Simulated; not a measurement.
# Cu: pressure against volume

How stiff is Cu, and at what volume does the pressure vanish? The cell is scaled evenly, atoms carried along, and solved with LAPW, PAW and all-electron datasets made for the crystal.

Computed with an electronic-structure code (DFT r²SCAN, scalar-relativistic, unless a step's input says otherwise).

### 1 The starting structure

It takes space group Fm-3m (No. 225, cubic). The conventional cell has a = 3.577 Å, b = 3.577 Å, c = 3.577 Å, α = 90.00°, β = 90.00°, γ = 90.00°. Around Cu (site symmetry m-3m) lie 12 Cu at 2.53 Å.

Structure file:

```
Cu
1.0
     0.00000    1.78872    1.78872
     1.78872    0.00000    1.78872
     1.78872    1.78872    0.00000
Cu
1
Direct
  0.00000 0.00000 0.00000
```

Structure from a Materials Project entry, not relaxed further.

### 2 Volume × 0.95, LAPW

input.yaml

```yaml
crystal:
  lattice:
    - [0.0, 1.7583922687, 1.7583922687]
    - [1.7583922687, 0.0, 1.7583922687]
    - [1.7583922687, 1.7583922687, 0.0]
  atoms:
    - { symbol: Cu, position: [0.0, 0.0, 0.0] }
kpoints:
  mp_grid: { grid: [17, 17, 17] }
scf:
  occupations: { method: fermi_dirac, width: 0.05 }
hamiltonian:
  xc: r2scan
  pseudopotentials: { kind: all_electron, lapw: { basis_error: 0.00025 } }
output:
  forces: true
  stress: true
  eigenvalues: true
```

Log, cut to the lines that bear on the results:

```text
LAPW: plane waves up to 9.759 Å⁻¹, error target 2.5e-4 eV per atom; small_component_spin mean_spin; Cu in spheres of 1.243 Å, 19 of its electrons in bands, Dirac shells []
[...]
Pseudopotentials: kind: all_electron
Pseudopotential: Cu, LAPW, valence charge 19, Koelling and Harmon's equation, gaussian nucleus
Functional definition: r2SCAN
[...]
Crystal: 1 atoms, lattice volume = 10.874 Å³
Basis set: ecut = 362.8745184062625 eV, 169 PW (Γ), exchange–correlation at level 3
Bands: 14, of which v1, the nominal top of the filled ones, is band 10 counted from 1 (9 counted from 0)
Symmetry: 48 space group operations
Space group: Fm-3m (ITA 225), of the structure as read, at distance tolerance 2.2e-5 Å
k-points: 165 of 4913
[...]
SCF iter   1: F=—  HF=-45042.276225 eV  |F-HF|=—  |Δ(HF+E_count)|=         —  Δρ=4.04e-2  dr2=7.93e-2  dr2_τ=2.14e0  ethr=4.16e-4  ⟨swp⟩=2.8  Hψ=16590  notcnv=0
[...]
the basis was enlarged: its passes take 2.9 MiB over the memory plan, 1 of 1 planned eigensolver slots
[...]
SCF iter   7: F=-45041.761729 eV  HF=-45041.761729 eV  |F-HF|=1.88e-9  |Δ(HF+E_count)|=   2.31e-7  Δρ=1.97e-6  dr2=1.85e-10  dr2_τ=5.81e-9  ethr=2.68e-10  ⟨swp⟩=3.0  Hψ=7010  notcnv=0
[...]
SCF converged after 7 iterations
Free energy (F): -45041.761729 eV
[...]
E sigma→0 (E₀):  -45041.760769 eV
Entropy (-TS):   -0.001918 eV (-1.918 meV/atom)
Fermi energy:    18.325009 eV
[...]
--- Forces (eV/Å), atoms counted from 1 ---
  atom   1  Cu    -0.00000000    -0.00000000     0.00000000
[...]
--- Stress (GPa, compression-positive) ---
        9.008149       0.000000      -0.000000
        0.000000       9.008149       0.000000
       -0.000000       0.000000       9.008149
  P = ⅓ Tr σ = 9.0081 GPa (90.081 kbar)
--- Band table (eV; the first three rows and the last of 165) ---
  k-point 0: bands = ["-98.4431", "-54.1788", "-54.1788", "-54.1788", "7.8313", "14.8466", "14.8466", "14.8466", "15.7816", "15.7816", "42.2991", "45.9959", "45.9959", "45.9959"]
[...]
```

Run time: 16 s. Hardware: 1 thread, shared host.

Read from it: pressure 9.01 GPa; no gap.

### 3 Volume × 0.95, PAW

input.yaml: that of step 2 with these lines changed.

```diff
@@ -13,3 +13,3 @@
   xc: r2scan
-  pseudopotentials: { kind: all_electron, lapw: { basis_error: 0.00025 } }
+  pseudopotentials: { kind: paw }
 output:
@@ -18 +18,2 @@
   eigenvalues: true
+  efg: { contact_densities: true }
```

Log, cut to the lines that bear on the results:

```text
[...]
Pseudopotentials: kind: paw
Pseudopotential: Cu, paw, valence charge 19, recommended cutoff 500 eV (meta_gga)
Functional definition: r2SCAN
[...]
Crystal: 1 atoms, lattice volume = 10.874 Å³
Basis set: ecut = 500 eV, 283 PW (Γ), exchange–correlation on 80×80×80 points (64 copies of the dense FFT grid, shifted against one another)
Bands: 14, of which v1, the nominal top of the filled ones, is band 10 counted from 1 (9 counted from 0)
Symmetry: 48 space group operations
Space group: Fm-3m (ITA 225), of the structure as read, at distance tolerance 2.2e-5 Å
k-points: 165 of 4913
[...]
SCF iter   1: F=—  HF=-6631.239328 eV  |F-HF|=—  |Δ(HF+E_count)|=         —  Δρ=3.93e-2  dr2=9.06e-2  dr2_τ=6.31e-4  ethr=1.77e-3  ⟨swp⟩=5.4  Hψ=11801  notcnv=0
[...]
SCF iter   6: F=-6631.223064 eV  HF=-6631.223064 eV  |F-HF|=7.28e-8  |Δ(HF+E_count)|=   2.14e-6  Δρ=3.29e-5  dr2=7.71e-8  dr2_τ=7.38e-10  ethr=5.26e-10  ⟨swp⟩=4.6  Hψ=11151  notcnv=0
[...]
SCF converged after 6 iterations
Free energy (F): -6631.223064 eV
[...]
E sigma→0 (E₀):  -6631.222103 eV
Entropy (-TS):   -0.001921 eV (-1.921 meV/atom)
Fermi energy:    18.501026 eV
[...]
--- Forces (eV/Å), atoms counted from 1 ---
  atom   1  Cu    -0.00000000     0.00000000    -0.00000000
[...]
--- Stress (GPa, compression-positive) ---
        9.208650      -0.000000      -0.000000
       -0.000000       9.208650       0.000000
        0.000000      -0.000000       9.208650
  P = ⅓ Tr σ = 9.2086 GPa (92.086 kbar)
--- PAW observables at the nuclei: V_zz in 10²¹ V/m², potentials from the cell's mean, atoms counted from 1 ---
  atom   1  Cu V_zz =    -0.000000   η = 0.0000   by run symmetry: forbidden
            electrostatic potential = -3764.022149 V   contact ρ = 147426.413667 e/Å³
--- Band table (eV; the first three rows and the last of 165) ---
  k-point 0: bands = ["-98.2589", "-53.9964", "-53.9964", "-53.9964", "8.0018", "15.0165", "15.0165", "15.0165", "15.9524", "15.9524", "42.4775", "45.9761", "45.9761", "45.9761"]
[...]
```

Wall time 4.4 s (1 thread, shared host).

Result: pressure 9.21 GPa; no gap.

### 4 Volume × 0.95, crystal datasets

input.yaml: that of step 3 with these lines changed.

```diff
@@ -13,3 +13,3 @@
   xc: r2scan
-  pseudopotentials: { kind: paw }
+  pseudopotentials: { kind: all_electron, datasets: crystal }
 output:
```

Log, cut to the lines that bear on the results:

```text
[...]
Pseudopotentials: kind: all_electron
Pseudopotential: Cu, paw, valence charge 19, recommended cutoff 320 eV (normal), Koelling and Harmon's equation, gaussian nucleus
Functional definition: r2SCAN
[...]
Crystal: 1 atoms, lattice volume = 10.874 Å³
Basis set: ecut = 320 eV, 137 PW (Γ), exchange–correlation on 60×60×60 points (27 copies of the dense FFT grid, shifted against one another)
Bands: 14, of which v1, the nominal top of the filled ones, is band 10 counted from 1 (9 counted from 0)
Symmetry: 48 space group operations
Space group: Fm-3m (ITA 225), of the structure as read, at distance tolerance 2.2e-5 Å
k-points: 165 of 4913
[...]
SCF iter   1: F=—  HF=-45042.325515 eV  |F-HF|=—  |Δ(HF+E_count)|=         —  Δρ=1.64e-1  dr2=2.19e0  dr2_τ=2.65e-3  ethr=1.13e-2  ⟨swp⟩=2.0  Hψ=12315  notcnv=0
[...]
In the spheres:  the bands' charges fall short by 9.1e-7 e at most (sound up to 1e-3)
Fermi energy:    18.325353 eV
[...]
  The terms above E_closure are by the made datasets' own strengths, without shells solved beside the bands.
--- Forces (eV/Å), atoms counted from 1 ---
  atom   1  Cu     0.00000000     0.00000000     0.00000000
[...]
--- Stress (GPa, compression-positive) ---
        9.045480       0.000000       0.000000
        0.000000       9.045480       0.000000
        0.000000       0.000000       9.045480
  P = ⅓ Tr σ = 9.0455 GPa (90.455 kbar)
--- PAW observables at the nuclei: V_zz in 10²¹ V/m², potentials from the cell's mean, atoms counted from 1 ---
  atom   1  Cu V_zz =    -0.000000   η = 0.0000   by run symmetry: forbidden
            electrostatic potential = -3763.839627 V   contact ρ = 147411.642741 e/Å³
--- Band table (eV; the first three rows and the last of 165) ---
  k-point 0: bands = ["-98.4427", "-54.1784", "-54.1784", "-54.1784", "7.8314", "14.8469", "14.8469", "14.8469", "15.7820", "15.7820", "42.3009"]
[...]
```

Run time: 12 s. Hardware: 1 thread, shared host.

In short: pressure 9.05 GPa; no gap.

### 5 Volume × 0.975, LAPW

input.yaml

```yaml
crystal:
  lattice:
    - [0.0, 1.7736834038, 1.7736834038]
    - [1.7736834038, 0.0, 1.7736834038]
    - [1.7736834038, 1.7736834038, 0.0]
  atoms:
    - { symbol: Cu, position: [0.0, 0.0, 0.0] }
kpoints:
  mp_grid: { grid: [17, 17, 17] }
scf:
  occupations: { method: fermi_dirac, width: 0.05 }
hamiltonian:
  xc: r2scan
  pseudopotentials: { kind: all_electron, lapw: { basis_error: 0.00025 } }
output:
  forces: true
  stress: true
  eigenvalues: true
```

Log, cut to the lines that bear on the results:

```text
LAPW: plane waves up to 9.662 Å⁻¹, error target 2.5e-4 eV per atom; small_component_spin mean_spin; Cu in spheres of 1.254 Å, 19 of its electrons in bands, Dirac shells []
[...]
Pseudopotentials: kind: all_electron
Pseudopotential: Cu, LAPW, valence charge 19, Koelling and Harmon's equation, gaussian nucleus
Functional definition: r2SCAN
[...]
Crystal: 1 atoms, lattice volume = 11.160 Å³
Basis set: ecut = 355.7090872936594 eV, 169 PW (Γ), exchange–correlation at level 3
Bands: 14, of which v1, the nominal top of the filled ones, is band 10 counted from 1 (9 counted from 0)
Symmetry: 48 space group operations
Space group: Fm-3m (ITA 225), of the structure as read, at distance tolerance 2.2e-5 Å
k-points: 165 of 4913
[...]
SCF iter   1: F=—  HF=-45042.277550 eV  |F-HF|=—  |Δ(HF+E_count)|=         —  Δρ=3.91e-2  dr2=7.72e-2  dr2_τ=2.10e0  ethr=4.05e-4  ⟨swp⟩=2.8  Hψ=16590  notcnv=0
[...]
the basis was enlarged: its passes take 2.9 MiB over the memory plan, 1 of 1 planned eigensolver slots
[...]
SCF iter   7: F=-45041.773197 eV  HF=-45041.773197 eV  |F-HF|=2.26e-9  |Δ(HF+E_count)|=   3.31e-7  Δρ=2.17e-6  dr2=2.23e-10  dr2_τ=6.46e-9  ethr=2.73e-10  ⟨swp⟩=3.0  Hψ=7030  notcnv=0
[...]
SCF converged after 7 iterations
Free energy (F): -45041.773197 eV
[...]
E sigma→0 (E₀):  -45041.772177 eV
Entropy (-TS):   -0.002039 eV (-2.039 meV/atom)
Fermi energy:    17.725038 eV
[...]
--- Forces (eV/Å), atoms counted from 1 ---
  atom   1  Cu    -0.00000000    -0.00000000    -0.00000000
[...]
--- Stress (GPa, compression-positive) ---
        3.960217       0.000000      -0.000000
        0.000000       3.960217      -0.000000
       -0.000000      -0.000000       3.960217
  P = ⅓ Tr σ = 3.9602 GPa (39.602 kbar)
--- Band table (eV; the first three rows and the last of 165) ---
  k-point 0: bands = ["-98.9637", "-54.7076", "-54.7076", "-54.7076", "7.4562", "14.3441", "14.3441", "14.3441", "15.2412", "15.2412", "41.4938", "44.9766", "44.9766", "44.9766"]
[...]
```

Run time: 16 s. Hardware: 1 thread, shared host.

This run gives: pressure 3.96 GPa; no gap.

### 6 Volume × 0.975, PAW

input.yaml: that of step 5 with these lines changed.

```diff
@@ -13,3 +13,3 @@
   xc: r2scan
-  pseudopotentials: { kind: all_electron, lapw: { basis_error: 0.00025 } }
+  pseudopotentials: { kind: paw }
 output:
@@ -18 +18,2 @@
   eigenvalues: true
+  efg: { contact_densities: true }
```

Log, cut to the lines that bear on the results:

```text
[...]
Pseudopotentials: kind: paw
Pseudopotential: Cu, paw, valence charge 19, recommended cutoff 500 eV (meta_gga)
Functional definition: r2SCAN
[...]
Crystal: 1 atoms, lattice volume = 11.160 Å³
Basis set: ecut = 500 eV, 283 PW (Γ), exchange–correlation on 80×80×80 points (64 copies of the dense FFT grid, shifted against one another)
Bands: 14, of which v1, the nominal top of the filled ones, is band 10 counted from 1 (9 counted from 0)
Symmetry: 48 space group operations
Space group: Fm-3m (ITA 225), of the structure as read, at distance tolerance 2.2e-5 Å
k-points: 165 of 4913
[...]
SCF iter   1: F=—  HF=-6631.251670 eV  |F-HF|=—  |Δ(HF+E_count)|=         —  Δρ=3.93e-2  dr2=9.34e-2  dr2_τ=6.84e-4  ethr=1.77e-3  ⟨swp⟩=5.4  Hψ=11778  notcnv=0
[...]
SCF iter   7: F=-6631.234840 eV  HF=-6631.234840 eV  |F-HF|=3.27e-11  |Δ(HF+E_count)|=   2.57e-8  Δρ=6.06e-7  dr2=1.51e-11  dr2_τ=1.25e-11  ethr=5.26e-10  ⟨swp⟩=5.6  Hψ=9639  notcnv=0
[...]
SCF converged after 7 iterations
Free energy (F): -6631.234840 eV
[...]
E sigma→0 (E₀):  -6631.233819 eV
Entropy (-TS):   -0.002042 eV (-2.042 meV/atom)
Fermi energy:    17.894291 eV
[...]
--- Forces (eV/Å), atoms counted from 1 ---
  atom   1  Cu    -0.00000000     0.00000000     0.00000000
[...]
--- Stress (GPa, compression-positive) ---
        4.104692      -0.000000       0.000000
       -0.000000       4.104692      -0.000000
        0.000000       0.000000       4.104692
  P = ⅓ Tr σ = 4.1047 GPa (41.047 kbar)
--- PAW observables at the nuclei: V_zz in 10²¹ V/m², potentials from the cell's mean, atoms counted from 1 ---
  atom   1  Cu V_zz =    -0.000000   η = 0.0000   by run symmetry: forbidden
            electrostatic potential = -3763.473402 V   contact ρ = 147425.420471 e/Å³
--- Band table (eV; the first three rows and the last of 165) ---
  k-point 0: bands = ["-98.7863", "-54.5320", "-54.5320", "-54.5320", "7.6203", "14.5079", "14.5079", "14.5079", "15.4057", "15.4057", "41.6647", "44.9559", "44.9559", "44.9559"]
[...]
```

It took 4.5 s on 1 thread, shared host.

This run gives: pressure 4.10 GPa; no gap.

(Continued in part 2 of 2.)
